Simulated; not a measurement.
# HfO2: relaxing cell and atoms and single point

The task, for HfO2: 2 runs in a chain (relaxing cell and atoms and single point).

Program: an electronic-structure code. Level of theory: DFT PBE, scalar-relativistic, plane waves, PAW, and further levels as typed in the inputs. These are calculated values, not measurements.

**Experimental background.**

“Temperature dependence of self-trapped exciton luminescence in nanostructured hafnia powder”, 2021, arxiv:2112.02602 quotes, for a bulk crystal of HfO2: band gap 5.54 eV (indirect).

How close the calculation comes is told below.

## (1) The system as given

Symmetry: P2_1/c, No. 14, monoclinic system. The conventional cell has a = 5.094 Å, b = 5.151 Å, c = 5.276 Å, α = 90.00°, β = 99.56°, γ = 90.00°. Hf (site symmetry 1) has 7 O at 2.03 to 2.24 Å as nearest neighbours. O (site symmetry 1) is surrounded by 4 Hf at 2.13 to 2.24 Å. Around O (site symmetry 1) lie 3 Hf at 2.03 to 2.13 Å.

Coordinates:

```cif
data_structure
_symmetry_space_group_name_H-M 'P 1'
_symmetry_Int_Tables_number 1
_cell_length_a 5.0942
_cell_length_b 5.1506
_cell_length_c 5.2762
_cell_angle_alpha 90.000
_cell_angle_beta 99.559
_cell_angle_gamma 90.000
_cell_volume 136.52
loop_
_atom_site_label
_atom_site_type_symbol
_atom_site_fract_x
_atom_site_fract_y
_atom_site_fract_z
_atom_site_occupancy
Hf1 Hf 0.27614 0.45806 0.70791 1
Hf2 Hf 0.72386 0.95806 0.79209 1
Hf3 Hf 0.72386 0.54194 0.29209 1
Hf4 Hf 0.27614 0.04194 0.20791 1
O1 O 0.44800 0.74253 0.97858 1
O2 O 0.55200 0.24253 0.52142 1
O3 O 0.55200 0.25747 0.02142 1
O4 O 0.44800 0.75747 0.47858 1
O5 O 0.06836 0.33076 0.34625 1
O6 O 0.93164 0.83076 0.15375 1
O7 O 0.93164 0.66924 0.65375 1
O8 O 0.06836 0.16924 0.84625 1
```

The structure rests on an entry of the Materials Project (structure only); cell or positions may have been set otherwise for this series.

## (2) Relaxing cell and atoms: HfO2, no spin

File input.yaml:

```yaml
crystal:
  lattice:
    - [5.0941750112, 0.0, 0.0]
    - [0.0, 5.1506447, 0.0]
    - [-0.8761689838, 0.0, 5.2029534954]
  atoms:
    - { symbol: Hf, position: [0.27613578, 0.45806468, 0.70790733] }
    - { symbol: Hf, position: [0.72386422, 0.95806468, 0.79209267] }
    - { symbol: Hf, position: [0.72386422, 0.54193532, 0.29209267] }
    - { symbol: Hf, position: [0.27613578, 0.04193532, 0.20790733] }
    - { symbol: O, position: [0.44799782, 0.74252595, 0.97857799] }
    - { symbol: O, position: [0.55200218, 0.24252595, 0.52142201] }
    - { symbol: O, position: [0.55200218, 0.25747405, 0.02142201] }
    - { symbol: O, position: [0.44799782, 0.75747405, 0.47857799] }
    - { symbol: O, position: [0.06836078, 0.33075888, 0.34625278] }
    - { symbol: O, position: [0.93163922, 0.83075888, 0.15374722] }
    - { symbol: O, position: [0.93163922, 0.66924112, 0.65374722] }
    - { symbol: O, position: [0.06836078, 0.16924112, 0.84625278] }
scf:
  occupations: { method: fixed }
output:
  forces: true
  stress: true
  eigenvalues: true
hamiltonian:
  xc: pbe
kpoints:
  mp_grid: { grid: [5, 5, 5] }
relax:
  f_tol: 0.005
  max_steps: 60
  cell: { stress_tol: 0.05 }
```

Launch:

```bash
> dft run input.yaml --threads 8 --pin off --max-ram 16384MiB --backend cpu --events-out ev --progress --plain --runs-dir out
```

Standard output:

```text
Warning: RAYON_NUM_THREADS=8 ignored (pool sized by the plan → 8); use --threads N
Engine: dft, x86_64-unknown-linux-gnu
Pseudopotentials: kind: paw
Pseudopotential: Hf, paw, valence charge 26, recommended cutoff 420 eV (normal), Hf.paw
Pseudopotential: O, paw, valence charge 6, recommended cutoff 420 eV (normal), O.paw
Functional definition: PBE
  parameter kappa = 0.804
  parameter beta = 0.06672455060314922
  exchange = pbe_x(kappa = kappa, mu = beta*pi^2/3)
  correlation = pbe_c(beta = beta)
Crystal: 12 atoms, lattice volume = 136.517 Å³
Basis set: ecut = 420 eV, 2677 PW (Γ), exchange–correlation on 72×72×72 points (8 copies of the dense FFT grid, shifted against one another)
Bands: 92, of which v1, the nominal top of the filled ones, is band 76 counted from 1 (75 counted from 0)
Symmetry: 4 space group operations
Space group: P21/c (ITA 14), of the structure as read, at distance tolerance 5.1e-5 Å
k-points: 39 of 125
Non-local potential: Hf, projectors of the file, l = 0: 3, l = 1: 2, l = 2: 2, l = 3: 3
Non-local potential: O, projectors of the file, l = 0: 2, l = 1: 2, l = 2: 1
PAW form: soft (Blöchl's): semilocal exchange-correlation on the pseudo side does not see the compensation charge
PAW one-centre angular grid: Hf, 590 points (default); XC on 64 Gauss nodes
PAW one-centre angular grid: O, 110 points (default); XC on 64 Gauss nodes
Initial density: superposition of atomic densities (neutral atoms: chi_scale 0, normalization atom), corrected by the library's trained network
Initial wavefunctions: pseudopotential atomic-orbital guess
Functional: x = pbe(κ = 0.804, μ = 0.2195149727645171), c = pbe(β = 0.06672455060314922)
SCF iter   1: F=—  HF=-67446.569542 eV  |F-HF|=—  |Δ(HF+E_count)|=         —  Δρ=3.02e-3  dr2=5.06e-3  ethr=1.77e-3  ⟨swp⟩=4.6  Hψ=9984  notcnv=0  defer=468
preconditioner: auto → Resta (q_TF=auto, 2.778 Å⁻¹)  ε∞=5.4  [insulator: Δε(μ)=4.193 eV  Ē_g=18.280 eV  n_scr=48 (ndim 8)  ℏωp=38.1 eV  f_vac=0.075  ε∞_Penn≈5.4]
SCF iter   2: F=—  HF=-67446.570744 eV  |F-HF|=—  |Δ(HF+E_count)|=   1.20e-3  Δρ=1.54e-3  dr2=1.10e-3  ethr=3.33e-6  ⟨swp⟩=2.0  Hψ=6730  notcnv=0  defer=546
SCF iter   3: F=—  HF=-67446.571491 eV  |F-HF|=—  |Δ(HF+E_count)|=   7.47e-4  Δρ=5.51e-4  dr2=2.52e-4  ethr=7.25e-7  ⟨swp⟩=2.0  Hψ=5456  notcnv=0  defer=546
SCF iter   4: F=—  HF=-67446.571608 eV  |F-HF|=—  |Δ(HF+E_count)|=   1.18e-4  Δρ=1.11e-4  dr2=1.55e-5  ethr=1.66e-7  ⟨swp⟩=2.0  Hψ=5536  notcnv=0  defer=399
SCF iter   5: F=—  HF=-67446.571568 eV  |F-HF|=—  |Δ(HF+E_count)|=   4.00e-5  Δρ=6.14e-5  dr2=4.98e-6  ethr=1.02e-8  ⟨swp⟩=2.0  Hψ=5879  notcnv=0  defer=397
SCF iter   6: F=—  HF=-67446.571569 eV  |F-HF|=—  |Δ(HF+E_count)|=   4.99e-7  Δρ=2.36e-5  dr2=6.97e-7  ethr=3.28e-9  ⟨swp⟩=2.0  Hψ=5531  notcnv=0  defer=397
SCF iter   7: F=—  HF=-67446.571569 eV  |F-HF|=—  |Δ(HF+E_count)|=   1.06e-7  Δρ=6.60e-6  dr2=5.94e-8  ethr=6.58e-11  ⟨swp⟩=10.6  Hψ=19085  notcnv=0
SCF iter   8: F=-67446.571569 eV  HF=-67446.571569 eV  |F-HF|=3.38e-9  |Δ(HF+E_count)|=   5.63e-8  Δρ=4.75e-6  dr2=3.20e-8  ethr=3.91e-11  ⟨swp⟩=5.0  Hψ=13513  notcnv=0
SCF 1 converged in 8 iterations: F = -67446.571569 eV  dr2 = 3.20e-8
relax step   1: F+E_penalty+E_count = -67446.57156898 eV  Δ(F+E_penalty+E_count) = +0.000e0 eV  max|allowed force component| = 1.633e-1 eV/Å  Δτ_max = 0.0000 Å  P = +9.359 GPa  Ω = 136.517 Å³  (8 SCF iters, dr2 threshold 1.00e-7 eV, accepted)
[... from here on, the SCF cycles and remarks between the steps are left out ...]
relax step   2: F+E_penalty+E_count = -67446.67721378 eV  Δ(F+E_penalty+E_count) = -1.056e-1 eV  max|allowed force component| = 3.530e-2 eV/Å  Δτ_max = 0.0062 Å  P = -1.724 GPa  Ω = 142.638 Å³  energy of the carried Pulay correction = -2.996e-2 eV  (8 SCF iters, dr2 threshold 1.20e-6 eV, accepted)
relax step   3: F+E_penalty+E_count = -67446.68753271 eV  Δ(F+E_penalty+E_count) = -1.032e-2 eV  max|allowed force component| = 3.956e-2 eV/Å  Δτ_max = 0.0045 Å  P = -0.153 GPa  Ω = 141.627 Å³  energy of the carried Pulay correction = -2.510e-2 eV  (6 SCF iters, dr2 threshold 1.20e-6 eV, accepted)
relax step   4: F+E_penalty+E_count = -67446.68672335 eV  Δ(F+E_penalty+E_count) = +8.094e-4 eV  max|allowed force component| = 5.919e-2 eV/Å  Δτ_max = 0.0096 Å  P = -0.080 GPa  Ω = 141.730 Å³  energy of the carried Pulay correction = -2.560e-2 eV  (6 SCF iters, dr2 threshold 3.86e-7 eV, rejected (line search))
relax step   5: F+E_penalty+E_count = -67446.68900958 eV  Δ(F+E_penalty+E_count) = -1.477e-3 eV  max|allowed force component| = 1.473e-2 eV/Å  Δτ_max = 0.0027 Å  P = +0.083 GPa  Ω = 141.533 Å³  energy of the carried Pulay correction = -2.465e-2 eV  (10 SCF iters, accepted)
relax step   6: F+E_penalty+E_count = -67446.68858476 eV  Δ(F+E_penalty+E_count) = +4.248e-4 eV  max|allowed force component| = 8.178e-3 eV/Å  Δτ_max = 0.0132 Å  P = -0.004 GPa  Ω = 141.673 Å³  energy of the carried Pulay correction = -2.533e-2 eV  (6 SCF iters, dr2 threshold 6.97e-8 eV, accepted)
relax step   7: F+E_penalty+E_count = -67446.68863712 eV  Δ(F+E_penalty+E_count) = -5.236e-5 eV  max|allowed force component| = 7.189e-4 eV/Å  Δτ_max = 0.0021 Å  P = -0.001 GPa  Ω = 141.671 Å³  energy of the carried Pulay correction = -2.531e-2 eV  (6 SCF iters, dr2 threshold 4.18e-9 eV, accepted)
relax step   8: F+E_penalty+E_count = -67446.71995053 eV  Δ(F+E_penalty+E_count) = -3.131e-2 eV  max|allowed force component| = 1.873e-3 eV/Å  Δτ_max = 0.0000 Å  P = +0.361 GPa  Ω = 141.671 Å³  stress off target by 3.82e-1 GPa  SCF on the basis re-selected at this cell (its energy is not comparable with the rows above)  (7 SCF iters)
relax step   9: F+E_penalty+E_count = -67446.71907054 eV  Δ(F+E_penalty+E_count) = +8.800e-4 eV  max|allowed force component| = 8.146e-4 eV/Å  Δτ_max = 0.0039 Å  P = +0.017 GPa  Ω = 141.913 Å³  energy of the carried Pulay correction = -1.171e-3 eV  (5 SCF iters, dr2 threshold 3.65e-7 eV, accepted)
relax step  10: F+E_penalty+E_count = -67446.72015294 eV  Δ(F+E_penalty+E_count) = -1.082e-3 eV  max|allowed force component| = 8.592e-4 eV/Å  Δτ_max = 0.0000 Å  P = +0.023 GPa  Ω = 141.913 Å³  stress off target by 2.88e-2 GPa  SCF on the basis re-selected at this cell (its energy is not comparable with the rows above)  (7 SCF iters)
basis re-selected at this cell: Δ(F+E_penalty+E_count) = -1.082e-3 eV, ΔP = +0.006 GPa vs the last step (what re-selecting the basis moved, of the pressure what is left beyond the Pulay correction that the steps carried, after the strain that the cell walked since its last selection, with what the two solves' SCF thresholds leave and, on support functions, any second-order correction that the steps lacked; it is no measure of the basis error at this ecutwfc). This SCF's stress stands 2.88e-2 GPa from its target on what of the cell is left free (relax.cell.stress_tol is 5.00e-2 GPa) and its largest allowed force component is 8.59e-4 eV/Å (relax.f_tol is 5.00e-3 eV/Å): within both
SCF converged after 7 iterations
Free energy (F): -67446.720153 eV
Harris-Foulkes:  -67446.720153 eV  (|F-HF|=0.00e0)
Internal energy: -67446.720153 eV  (E = F + TS)
E sigma→0 (E₀):  -67446.720153 eV
Fermi energy:    13.694903 eV
--- Per-component energies (eV) ---
  E_band       = -65.736314
  E_kinetic    = 3083.597200
  E_local      = -24890.696441  (includes V_loc(G=0)·N_el)
  E_nonlocal   = -4588.404370
  E_hartree    = 11365.781651
  E_xc         = -1789.863539
  E_vxc        = -1817.432956  (∫ρ·V_xc dr)
  E_paw        = -28972.831325  (= ΣΔE_a)
  E_vpaw       = 5415.617545  (= ΣTr[D̂ρ^β])
  E_aug_tail   = 0.019860  (compensation charges beyond the density's cutoff)
  E_ewald      = -21654.323190
  E_smearing   = -0.000000  (= −TS)
  E_closure    = -0.000000  (closes the sum)
  Σ components = -67446.720153   (vs F -67446.720153, Δ=0.00e0)
--- Forces (eV/Å), atoms counted from 1 ---
  atom   1  Hf     0.00008557    -0.00050261    -0.00000491
  atom   2  Hf    -0.00008557    -0.00050261     0.00000491
  atom   3  Hf    -0.00008557     0.00050261     0.00000491
  atom   4  Hf     0.00008557     0.00050261    -0.00000491
  atom   5  O      0.00003600    -0.00042139     0.00019191
  atom   6  O     -0.00003600    -0.00042139    -0.00019191
  atom   7  O     -0.00003600     0.00042139    -0.00019191
  atom   8  O      0.00003600     0.00042139     0.00019191
  atom   9  O      0.00002303     0.00026378     0.00085920
  atom  10  O     -0.00002303     0.00026378    -0.00085920
  atom  11  O     -0.00002303    -0.00026378    -0.00085920
  atom  12  O      0.00002303    -0.00026378     0.00085920
  max |Σ_I F_I| component: 0.00e0 eV/Å
--- Stress (GPa, compression-positive) ---
        0.026618       0.000000      -0.001366
        0.000000       0.014805       0.000000
       -0.001366       0.000000       0.027988
  P = ⅓ Tr σ = 0.0231 GPa (0.231 kbar)
--- Band table (eV; the first three rows and the last of 39) ---
  k-point 0: bands = ["-46.7701", "-46.7524", "-46.7500", "-46.7493", "-15.8105", "-15.7850", "-15.7582", "-15.5934", "-15.5263", "-15.4937", "-15.4700", "-15.4356", "-15.4078", "-15.4078", "-15.3569", "-15.3060", "-4.2909", "-2.9980", "-2.8823", "-2.8298", "-2.4065", "-2.3956", "-2.2945", "-2.2044", "3.3381", "3.3469", "3.3498", "3.3502", "3.3571", "3.3578", "3.3635", "3.3668", "3.3680", "3.3692", "3.3715", "3.3733", "3.3754", "3.3757", "3.3774", "3.3816", "3.3877", "3.3880", "3.3895", "3.3921", "3.3960", "3.4013", "3.4050", "3.4130", "3.4209", "3.4330", "3.4449", "3.4795", "8.3175", "8.4224", "8.9329", "9.1461", "9.2408", "9.5726", "10.3328", "10.6405", "10.8106", "10.9823", "11.0055", "11.1345", "11.6671", "11.8272", "11.8457", "11.9024", "12.0803", "12.5732", "12.5793", "12.6946", "13.1406", "13.1951", "13.4866", "13.6949", "18.2230", "18.6872", "18.7950", "19.1453", "19.3211", "19.4484", "19.6399", "19.8519", "20.0902", "20.2437", "20.7013", "20.8975", "21.1246", "21.5279", "21.8382", "22.3228"]
[... 3 lines left out ...]
--- Relaxed structure (8 steps of the walk, 7 accepted, 2 SCFs on fresh bases) ---
  F+E_penalty+E_count = -67446.72015294 eV   max|allowed force component| = 8.592e-4 eV/Å   (the final SCF, on the basis selected at the relaxed cell)
  cell:  # Å, volume = 141.9131 Å³
    - [5.16089392809746, 0.0, -0.005014291377746891]
    - [0.0, 5.211913736874881, 0.0]
    - [-0.892765620209861, 0.0, 5.276813680145962]
  atoms:
    - { symbol: Hf, position: [0.27574501721835987, 0.45712429715975417, 0.7083646544649571] }
    - { symbol: Hf, position: [0.7242549827816398, 0.957124297159754, 0.7916353455350428] }
    - { symbol: Hf, position: [0.72425498278164, 0.5428757028402457, 0.29163534553504294] }
    - { symbol: Hf, position: [0.27574501721835976, 0.04287570284024577, 0.20836465446495703] }
    - { symbol: O, position: [0.44915189423126456, 0.7427914072449534, 0.9766586341867854] }
    - { symbol: O, position: [0.5508481057687352, 0.24279140724495332, 0.5233413658132147] }
    - { symbol: O, position: [0.5508481057687353, 0.2572085927550466, 0.02334136581321462] }
    - { symbol: O, position: [0.44915189423126456, 0.7572085927550464, 0.4766586341867853] }
    - { symbol: O, position: [0.06716379052798728, 0.32869053963742056, 0.34838025760597136] }
    - { symbol: O, position: [0.9328362094720126, 0.8286905396374206, 0.15161974239402853] }
    - { symbol: O, position: [0.9328362094720125, 0.6713094603625792, 0.6516197423940285] }
    - { symbol: O, position: [0.06716379052798725, 0.1713094603625793, 0.8483802576059712] }
```

Run time: 43 s. Hardware: 8 threads of Intel Xeon Platinum 8259CL at 2.50GHz (Skylake/Cascade Lake), shared host; peak memory 1.1 GiB.

Relaxation path:

```
step  energy from step 1 (eV/cell)  largest force component (eV/Å)  pressure (GPa)  volume (Å³)
   1                        0.0000                          0.1633            9.36       136.52
   2                       -0.1056                          0.0353           -1.72       142.64
   3                       -0.1160                          0.0396           -0.15       141.63
   4                       -0.1152                          0.0592           -0.08       141.73
   5                       -0.1174                          0.0147            0.08       141.53
   6                       -0.1170                          0.0082            0.00       141.67
   7                       -0.1171                          0.0007            0.00       141.67
   8                       -0.1484                          0.0019            0.36       141.67
   9                       -0.1475                          0.0008            0.02       141.91
  10                       -0.1486                          0.0009            0.02       141.91
```

Step 1 is the start. Steps 8, 10 each repeat the geometry before them on a plane-wave basis chosen anew, so the energy can jump there without any move. Step 4 was tried and not accepted.

|  | before | after | change |
| --- | --- | --- | --- |
| a (Å) | 5.094 | 5.161 | +1.3 % |
| b (Å) | 5.151 | 5.212 | +1.2 % |
| c (Å) | 5.276 | 5.352 | +1.4 % |
| β (°) | 99.56 | 99.66 | +0.1 % |
| volume (Å³/atom) | 11.38 | 11.83 | +4.0 % |
| shortest distance (Å) | 2.030 | 2.052 | +1.1 % |
| space group (0.01 Å) | P2_1/c | P2_1/c | same |

Forces and stress were held to the start's 4 operations: a distortion of lower symmetry was not tested.

## (3) Single point: HSE06, mesh 3×3×3

It takes the final geometry of step 2.

File input.yaml:

```yaml
crystal:
  lattice:
    - [5.1608939281, 0.0, -0.0050142914]
    - [0.0, 5.2119137369, 0.0]
    - [-0.8927656202, 0.0, 5.2768136801]
  atoms:
    - { symbol: Hf, position: [0.2757450172, 0.4571242972, 0.7083646545] }
    - { symbol: Hf, position: [0.7242549828, 0.9571242972, 0.7916353455] }
    - { symbol: Hf, position: [0.7242549828, 0.5428757028, 0.2916353455] }
    - { symbol: Hf, position: [0.2757450172, 0.0428757028, 0.2083646545] }
    - { symbol: O, position: [0.4491518942, 0.7427914072, 0.9766586342] }
    - { symbol: O, position: [0.5508481058, 0.2427914072, 0.5233413658] }
    - { symbol: O, position: [0.5508481058, 0.2572085928, 0.0233413658] }
    - { symbol: O, position: [0.4491518942, 0.7572085928, 0.4766586342] }
    - { symbol: O, position: [0.0671637905, 0.3286905396, 0.3483802576] }
    - { symbol: O, position: [0.9328362095, 0.8286905396, 0.1516197424] }
    - { symbol: O, position: [0.9328362095, 0.6713094604, 0.6516197424] }
    - { symbol: O, position: [0.0671637905, 0.1713094604, 0.8483802576] }
scf:
  occupations: { method: fixed }
output:
  eigenvalues: true
hamiltonian:
  xc: hse06
kpoints:
  mp_grid: { grid: [3, 3, 3] }
```

Launch:

```bash
> dft run input.yaml --threads 8 --pin off --max-ram 16384MiB --backend cpu --events-out ev --progress --plain --runs-dir out
```

Standard output (excerpt; [...] marks lines left out):

```text
Warning: RAYON_NUM_THREADS=8 ignored (pool sized by the plan → 8); use --threads N
[...]
[... 3 set-up lines as earlier in the session ...]
Functional definition: HSE06
[...]
davidson cushion auto → on  (no smearing: the cushion is to keep the highest requested band from converging to the state above it; pin scf.eigensolver.cushion to override)
Crystal: 12 atoms, lattice volume = 141.913 Å³
Basis set: ecut = 420 eV, 2773 PW (Γ)
Bands: 92, of which v1, the nominal top of the filled ones, is band 76 counted from 1 (75 counted from 0)
[... 1 set-up line as earlier in the session ...]
Space group: P21/c (ITA 14), of the structure as read, at distance tolerance 5.2e-5 Å
k-points: 10 of 27
[...]
SCF 1 stopped early in 3 iterations: F = -67446.734251 eV  dr2 = 5.36e-4
[...]
Frozen-core exchange: fock
[...]
SCF 2 stopped early in 7 iterations: F = -67447.369758 eV  dr2 = 6.35e-5
hybrid outer 1: dexx = +7.682e-2 eV, tail = 4.26e-3 eV
[...]
Frozen-core exchange: fock
[...]
SCF iter   4: F=-67447.367511 eV  HF=-67447.367511 eV  |F-HF|=1.03e-7  |Δ(HF+E_count)|=   9.32e-7  Δρ=9.82e-6  dr2=9.84e-8  ethr=7.68e-11  ⟨swp⟩=5.1  Hψ=3003  notcnv=0
[...]
hybrid outer 2: dexx = +1.247e-5 eV, tail = 8.83e-7 eV, Δε = 9.32e-3 eV (about 4.20e-4 eV left of the loop's levels)
hybrid SCF converged: 2 outer / 11 inner (+3 warm-up), last move |dexx| = 1.25e-5 eV, tail = 8.83e-7 eV
Stability not checked: this state was not tested for a lower state beside it, because the functional holds exact exchange (a hybrid, or Hartree-Fock), whose exchange loop this test does not read (fock_operator; see scf.lower_state_search)
Free energy (F): -67447.367510 eV
Frozen-core exchange: fock
[...]
E sigma→0 (E₀):  -67447.367510 eV
Fermi energy:    12.630374 eV
[...]
--- Band table (eV; the first three rows and the last of 10) ---
[...]
```

Run time: 22 s. Hardware: 8 threads of Intel Xeon Platinum 8259CL at 2.50GHz (Skylake/Cascade Lake), shared host; peak memory 2.7 GiB.

## (4) Results

| step | level | k mesh | volume (Å³/atom) | pressure (GPa) | energy (eV) | gap on the mesh (eV) | time |
| --- | --- | --- | --- | --- | --- | --- | --- |
| 2 | PBE | 5×5×5 | 11.83 | 0.0 | -67446.720 | 4.09 | 43 s |
| 3 | HSE06 | 3×3×3 | 11.83 | n/a | -67447.368 | 5.79 | 22 s |

Totals of different systems or levels have different zeros; only balanced differences at one level mean anything.

| quantity | value |
| --- | --- |
| relaxed cell, step 2 | a = 5.161 Å, b = 5.212 Å, c = 5.352 Å, α = 90.00°, β = 99.66°, γ = 90.00° |

In words: Against the measured gap of HfO2, 5.54 eV (indirect; quoted in “Temperature dependence of self-trapped exciton luminescence in nanostructured hafnia powder”, 2021, arxiv:2112.02602), the calculated 5.79 eV is off by +0.25 eV. 2 values of this kind are on record (5.54 to 5.89 eV); this one was drawn at random among those near their median. It is a Kohn-Sham gap, without spin-orbit coupling. These runs have no spin-orbit coupling; with Hf it would split and shift bands.
